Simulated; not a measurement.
CuF2:

```
Cu F
1.0
    -1.86640    1.86640    5.96693
     1.86640   -1.86640    5.96693
     1.86640    1.86640   -5.96693
Cu F
1 2
Direct
  0.00000 0.00000 0.00000
  0.00000 0.50000 0.50000
  0.50000 0.00000 0.50000
```

The cell comes from a database or a generator and needn't be the stable form of this composition.

```yaml
Program: an electronic-structure code
Task: relaxation of cell and atoms
Functional: PBEsol
Dispersion: D3(BJ)
Potentials_or_basis: built-in PAW
Cutoff: "420 eV (not typed: the program's choice for these potentials)"
k_mesh: 10 × 10 × 10
Occupations: fermi-dirac, width 0.05 eV
Spin: no spin polarisation
```

At the start: volume 27.71 Å³/atom.

Where does the relaxation end?

It ends after 25 steps and the volume is 12.96 Å³/atom (-53.2 %); space group I4/mmm (No. 139, to 0.05 Å).

Step by step:
```
step  energy change (eV)  largest force (eV/Å)  volume (Å³)
   1              0.0000                0.0000        83.14
   2             -0.0110                0.0000        81.86
   3             -0.0213                0.0000        79.57
   4             -0.0223                0.0000        79.24
   5             -0.0298                0.0000        76.67
   6             -0.0360                0.0000        74.45
   7             -0.0429                0.0000        72.11
   8             -0.0563                0.0000        68.14
   9             -0.0723                0.0000        64.15
  10             -0.0911                0.0000        60.20
  11             -0.1136                0.0000        56.22
  12             -0.1405                0.0000        52.25
  13             -0.1728                0.0000        48.28
  14             -0.2098                0.0000        44.31
  15             -0.2420                0.0000        40.35
  16             -0.2438                0.0000        39.98
  17             -0.2307                0.0000        39.98
  18             -0.2370                0.0000        38.90
  19             -0.2365                0.0000        39.03
  20             -0.2358                0.0000        39.20
  21             -0.2329                0.0000        39.20
  22             -0.2343                0.0000        38.93
  23             -0.2331                0.0000        38.93
  24             -0.2334                0.0000        38.87
  25             -0.2331                0.0000        38.87
```

Final structure:
```xyz
3
Lattice="-1.8487 1.8487 2.8432 1.8487 -1.8487 2.8432 1.8487 1.8487 -2.8432" Properties=species:S:1:pos:R:3 pbc="T T T"
Cu    0.0000    0.0000    0.0000
F     1.8487    0.0000    0.0000
F     0.0000    1.8487    0.0000
```

Caveat: the volume moved by over 15 %; the plane-wave basis is chosen anew once the cell has moved, so the energies of steps on either side of that aren't comparable; the pressure holds a Pulay correction of +0.7 GPa for the finite cutoff; an odd number of electrons without spin polarisation forces a metal; a magnetic or distorted state may lie lower; the run has no spin polarisation; pairwise dispersion overbinds metals, which lowers pressure and volume; the PAW data sets come from PBE, with cores solved anew for the run's functional, which leaves a small shift of forces and pressure.

Run time: the PBEsol+D3(BJ) cell relaxation behind this (3 atoms in its input) took 4.3 min of wall time on 2 threads of Intel Xeon at 2.5 GHz (Skylake/Cascade Lake), with a peak memory of 0.48 GiB. The command was `dft run input.yaml --threads 2 --pin off --max-ram 5632MiB --backend cpu --events-out ev --progress --plain --runs-dir out`. The host was shared, and the program was a development build.
